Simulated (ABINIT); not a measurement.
# TiP (P6_3/mmc) in ABINIT: single point with PBEsol

Aim: the single point of TiP with PBEsol.

Everything below comes from runs of ABINIT 10.8.3 (patched build). Logs are shortened: lines on timing, memory, paths and dates and some standing lists are left out, and cuts for length are marked. The log counts tension as positive stress, the text compression.

**1. The undisturbed crystal**

Symmetry: P6_3/mmc, No. 194, hexagonal system. Conventional cell: a = 4.234 Å, b = 4.234 Å, c = 4.871 Å, α = 90.00°, β = 90.00°, γ = 120.00°. Ti (site symmetry -6m2) has 5 P at 2.44 Å as nearest neighbours. P (site symmetry -6m2) is surrounded by 5 Ti at 2.44 Å.

The cell comes from a database or a generator and needn't be the stable form of this composition.

**2. Single point, PBEsol (atoms moved at random, drawn with an rms of 0.05 Å)**

The input, run.abi:

```
# Pseudopotentials
pp_dirpath "./"
pseudos "Ti.upf, P.upf"

# Structure
acell 4.2339101657 4.2339101656 4.870924 Angstrom
rprim
     1.0000000000     0.0000000000     0.0000000000
    -0.5000000000     0.8660254038     0.0000000000
     0.0000000000     0.0000000000     1.0000000000
ntypat 2
znucl 22 15
natom 4
typat 1 1 2 2
xred
     0.3361270000     0.6698800000     0.2348440000
     0.6645430000     0.3324100000     0.7472790000
     0.6726920000     0.3438490000     0.2530630000
     0.3237520000     0.6662610000     0.7524110000
chkprim 0
chksymtnons 0
tolsym 1.0e-6

# Plane-wave basis
ecut 1142.878222 eV

# k points
kptopt 1
ngkpt 7 7 6
nshiftk 1
shiftk 0.0 0.0 0.0

# Exchange and correlation
ixc -116133

# Bands and occupations
nband 21
occopt 3
tsmear 0.05 eV

# SCF cycle
nstep 100
tolvrs 1.0e-10

# Output
iomode 3
prtwf 0
prtden 0
prteig 0
prtebands 0
enunit 2
```

Potentials or basis: PseudoDojo NC SR PBEsol v0.4.1 standard.

Command:

```bash
> abinit run.abi > log 2>&1
```

run.abo:

```text
.Version 10.8.3 of ABINIT
 Symmetries : space group P1 (#  1); Bravais aP (primitive triclinic)
================================================================================
 Values of the parameters that define the memory need of the present run
     intxc =       0    ionmov =       0      iscf =       7    lmnmax =       6
     lnmax =       6     mgfft =      54  mpssoang =       3    mqgrid =    3001
     natom =       4  nloc_mem =       1    nspden =       1   nspinor =       1
    nsppol =       1      nsym =       1    n1xccc =    2501    ntypat =       2
    occopt =       3   xclevel =       2
       mpw =        6664          nfft =      124416          nkpt =         148
================================================================================
================================================================================

--------------------------------------------------------------------------------
------------- Echo of variables that govern the present computation ------------
--------------------------------------------------------------------------------
 -outvars: echo values of preprocessed input variables --------
            acell      8.0009306549E+00  8.0009306547E+00  9.2047123401E+00 Bohr
              amu      4.78800000E+01  3.09737620E+01
          chkprim           0
      chksymtnons           0
             ecut      4.20000000E+01 Hartree
           enunit           2
                       outvar_i_n : Printing only first  50 k-points.
              ixc     -116133
                       outvar_i_n : Printing only first  50 k-points.
         kptrlatt        7    0    0      0    7    0      0    0    6
          kptrlen      5.52282740E+01
            natom           4
            nband          21
            ngfft          48      48      54
             nkpt         148
            nstep         100
             nsym           1
           ntypat           2
                       prtocc : prtvol=0, do not print more k-points.
           occopt           3
           prtden           0
        prtebands           0
           prteig           0
            prtwf           0
            rprim      1.0000000000E+00  0.0000000000E+00  0.0000000000E+00
                      -5.0000000000E-01  8.6602540380E-01  0.0000000000E+00
                       0.0000000000E+00  0.0000000000E+00  1.0000000000E+00
          spgroup           1
           tolsym      1.00000000E-06
           tolvrs      1.00000000E-10
           tsmear      1.83746611E-03 Hartree
            typat      1  1  2  2
                       outvars : Printing only first  50 k-points.
           xangst      5.0256514002E-03  2.4562314189E+00  1.1439072759E+00
                       2.1099183242E+00  1.2188390248E+00  3.6399392158E+00
                       2.1202046089E+00  1.2607821060E+00  1.2326506402E+00
                      -3.9707726456E-02  2.4429617266E+00  3.6649367978E+00
            xcart      9.4971047506E-03  4.6416046836E+00  2.1616714648E+00
                       3.9871677807E+00  2.3032719485E+00  6.8784882328E+00
                       4.0066060417E+00  2.3825328848E+00  2.3293721189E+00
                      -7.5036728084E-02  4.6165285993E+00  6.9257268165E+00
             xred      3.3612700000E-01  6.6988000000E-01  2.3484400000E-01
                       6.6454300000E-01  3.3241000000E-01  7.4727900000E-01
                       6.7269200000E-01  3.4384900000E-01  2.5306300000E-01
                       3.2375200000E-01  6.6626100000E-01  7.5241100000E-01
            znucl       22.00000   15.00000

================================================================================

 chkinp: Checking input parameters for consistency.

================================================================================
== DATASET  1 ==================================================================

--- !DatasetInfo
iteration_state: {dtset: 1, }
dimensions: {natom: 4, nkpt: 148, mband: 21, nsppol: 1, nspinor: 1, nspden: 1, mpw: 6664, }
cutoff_energies: {ecut:  42.0, pawecutdg:  -1.0, }
electrons: {nelect:   3.40000000E+01, charge:   0.00000000E+00, occopt:   3.00000000E+00, tsmear:   1.83746611E-03, }
meta: {optdriver: 0, ionmov: 0, optcell: 0, iscf: 7, paral_kgb: 0, }
...

 Real(R)+Recip(G) space primitive vectors, cartesian coordinates (Bohr,Bohr^-1):
 R(1)=  8.0009307  0.0000000  0.0000000  G(1)=  0.1249855  0.0721604  0.0000000
 R(2)= -4.0004653  6.9290092  0.0000000  G(2)=  0.0000000  0.1443208  0.0000000
 R(3)=  0.0000000  0.0000000  9.2047123  G(3)=  0.0000000  0.0000000  0.1086400
 Unit cell volume ucvol=  5.1029565E+02 bohr^3
 Angles (23,13,12)=  9.00000000E+01  9.00000000E+01  1.20000000E+02 degrees

 getcut: wavevector=  0.0000  0.0000  0.0000  ngfft=  48  48  54
         ecut(hartree)=     42.000   => boxcut(ratio)=   2.01092

--- Pseudopotential description ------------------------------------------------
[... 83 lines left out ...]
- [  6.7269E-01,   3.4385E-01,   2.5306E-01,  P]
- [  3.2375E-01,   6.6626E-01,   7.5241E-01,  P]
cartesian_forces: # hartree/bohr
- [ -1.73749096E-03,   2.85590972E-03,   2.03983170E-02, ]
- [ -3.97170639E-03,   1.55363554E-03,   9.66792423E-03, ]
- [ -6.87462588E-04,  -5.33082228E-03,  -1.06144734E-02, ]
- [  6.39665993E-03,   9.21277017E-04,  -1.94517678E-02, ]
force_length_stats: {min:   1.05667873E-02, max:   2.06704241E-02, mean:   1.59080620E-02, }
...

 Integrated electronic density in atomic spheres:
 ------------------------------------------------
 Atom  Sphere_radius  Integrated_density
    1        2.00000          9.54688447
    2        2.00000          9.54266720
    3        2.00000          2.86430005
    4        2.00000          2.87432505
================================================================================

 ----iterations are completed or convergence reached----

 Mean square residual over all n,k,spin=   73.584E-08; max=  38.643E-05
 reduced coordinates (array xred) for    4 atoms
       0.336127000000      0.669880000000      0.234844000000
       0.664543000000      0.332410000000      0.747279000000
       0.672692000000      0.343849000000      0.253063000000
       0.323752000000      0.666261000000      0.752411000000
 rms dE/dt=  8.7366E-02; max dE/dt=  1.7905E-01; dE/dt below (all hartree)
    1       0.013901550113     -0.026739405603     -0.187760382468
    2       0.031777352834     -0.026653837195     -0.088990203645
    3       0.005500345936      0.034187137861      0.097703432097
    4      -0.051179227114      0.019206070823      0.179048185120

 cartesian coordinates (angstrom) at end:
    1      0.00502565140018     2.45623141889587     1.14390727585600
    2      2.10991832417123     1.21883902483307     3.63993921579600
    3      2.12020460891937     1.26078210598305     1.23265064021200
    4     -0.03970772645570     2.44296172655547     3.66493679776400

 cartesian forces (hartree/bohr) at end:
    1     -0.00173749095831     0.00285590972179     0.02039831700399
    2     -0.00397170638793     0.00155363554285     0.00966792422541
    3     -0.00068746258792    -0.00533082228137    -0.01061447340352
    4      0.00639665993416     0.00092127701674    -0.01945176782587
 frms,max,avg= 9.5769603E-03 2.0398317E-02  -6.802E-10  8.381E-10 -2.800E-08 h/b

 cartesian forces (eV/Angstrom) at end:
    1     -0.08934537735823     0.14685678251957     1.04892363409384
    2     -0.20423335401489     0.07989115177203     0.49714465221200
    3     -0.03535074760765    -0.27412190324294    -0.54581816795173
    4      0.32892947898077     0.04737396895133    -1.00025011835411
 frms,max,avg= 4.9246710E-01 1.0489236E+00  -3.498E-08  4.310E-08 -1.440E-06 e/A
 length scales=  8.000930654870  8.000930654681  9.204712340111 bohr
              =  4.233910165700  4.233910165600  4.870924000000 angstroms
 Fermi (or HOMO) energy (hartree) =   0.26689   Average Vxc (hartree)=  -0.38305
 Eigenvalues (hartree) for nkpt= 148  k points:
 kpt#   1, nband= 21, wtk=  0.00340, kpt=  0.0000  0.0000  0.0000 (reduced coord)
  -1.82801   -1.82739   -0.96187   -0.96182   -0.96135   -0.96025   -0.96012   -0.95733
  -0.17359   -0.09556    0.11615    0.13918    0.14279    0.16148    0.16503    0.24586
   0.24627    0.26201    0.29463    0.31531    0.31631
      occupation numbers for kpt#   1
   2.00000    2.00000    2.00000    2.00000    2.00000    2.00000    2.00000    2.00000
   2.00000    2.00000    2.00000    2.00000    2.00000    2.00000    2.00000    1.99998
   1.99997    1.86893    0.00000    0.00000    0.00000
 prteigrs : prtvol=0 or 1, do not print more k-points.

 Fermi (or HOMO) energy (eV) =   7.26244   Average Vxc (eV)= -10.42335
 Eigenvalues (   eV  ) for nkpt= 148  k points:
 kpt#   1, nband= 21, wtk=  0.00340, kpt=  0.0000  0.0000  0.0000 (reduced coord)
 -49.74269  -49.72568  -26.17377  -26.17239  -26.15965  -26.12967  -26.12620  -26.05029
  -4.72358   -2.60044    3.16063    3.78738    3.88555    4.39402    4.49080    6.69017
   6.70128    7.12957    8.01727    8.58002    8.60710
 prteigrs : prtvol=0 or 1, do not print more k-points.

--- !EnergyTerms
iteration_state     : {dtset: 1, }
comment             : Components of total free energy in Hartree
kinetic             :  5.21219951898162E+01
hartree             :  3.50209601308246E+01
xc                  : -2.14352683507803E+01
Ewald energy        : -8.59190087662524E+01
psp_core            :  2.94248236143736E+00
local_psp           : -1.18287835851776E+02
non_local_psp       :  2.97820161769268E+00
internal            : -1.32578473669038E+02
'-kT*entropy'       : -1.08084264365290E-03
total_energy        : -1.32579554511682E+02
total_energy_eV     : -3.60767346613746E+03
band_energy         : -1.70802889427426E+01
...

 Cartesian components of stress tensor (hartree/bohr^3)
  sigma(1 1)=  8.50976895E-05  sigma(3 2)=  2.93190231E-06
  sigma(2 2)=  1.27529613E-04  sigma(3 1)= -2.12604353E-06
  sigma(3 3)=  1.19251392E-04  sigma(2 1)= -2.53014021E-05

-Cartesian components of stress tensor (GPa)         [Pressure= -3.2547E+00 GPa]
- sigma(1 1)=  2.50366046E+00  sigma(3 2)=  8.62595440E-02
- sigma(2 2)=  3.75205077E+00  sigma(3 1)= -6.25503602E-02
- sigma(3 3)=  3.50849707E+00  sigma(2 1)= -7.44392948E-01

== END DATASET(S) ==============================================================
================================================================================

 -outvars: echo values of variables after computation  --------
            acell      8.0009306549E+00  8.0009306547E+00  9.2047123401E+00 Bohr
           etotal     -1.3257955451E+02
            fcart     -1.7374909583E-03  2.8559097218E-03  2.0398317004E-02
                      -3.9717063879E-03  1.5536355428E-03  9.6679242254E-03
                      -6.8746258792E-04 -5.3308222814E-03 -1.0614473404E-02
                       6.3966599342E-03  9.2127701674E-04 -1.9451767826E-02
            rprim      1.0000000000E+00  0.0000000000E+00  0.0000000000E+00
                      -5.0000000000E-01  8.6602540380E-01  0.0000000000E+00
                       0.0000000000E+00  0.0000000000E+00  1.0000000000E+00
           strten      8.5097689543E-05  1.2752961342E-04  1.1925139172E-04
                       2.9319023086E-06 -2.1260435306E-06 -2.5301402050E-05
           xangst      5.0256514002E-03  2.4562314189E+00  1.1439072759E+00
                       2.1099183242E+00  1.2188390248E+00  3.6399392158E+00
                       2.1202046089E+00  1.2607821060E+00  1.2326506402E+00
                      -3.9707726456E-02  2.4429617266E+00  3.6649367978E+00
             xred      3.3612700000E-01  6.6988000000E-01  2.3484400000E-01
                       6.6454300000E-01  3.3241000000E-01  7.4727900000E-01
                       6.7269200000E-01  3.4384900000E-01  2.5306300000E-01
                       3.2375200000E-01  6.6626100000E-01  7.5241100000E-01
 Calculation completed.
```

Wall time 29 min (1 thread of Arm Neoverse V2, shared host); peak memory 0.4 GiB.

What came out:

```yaml
Free_energy: -3607.6735 eV
Pressure: -3.3 GPa
Largest_force: 1.063 eV/Å
Band_gap_on_the_k_mesh: none (metal or under the smearing width)
Valence_electrons_inside_the_program's_atomic_spheres: Ti 9.55, 9.54; P 2.86, 2.87
```

Forces on the atoms (eV/Å):
```
Ti  -0.089  0.147  1.049
Ti  -0.204  0.080  0.497
P   -0.035 -0.274 -0.546
P    0.329  0.047 -1.000
```

Stress tensor (GPa, compression positive):
```
-2.50  0.74  0.06
 0.74 -3.75 -0.09
 0.06 -0.09 -3.51
```
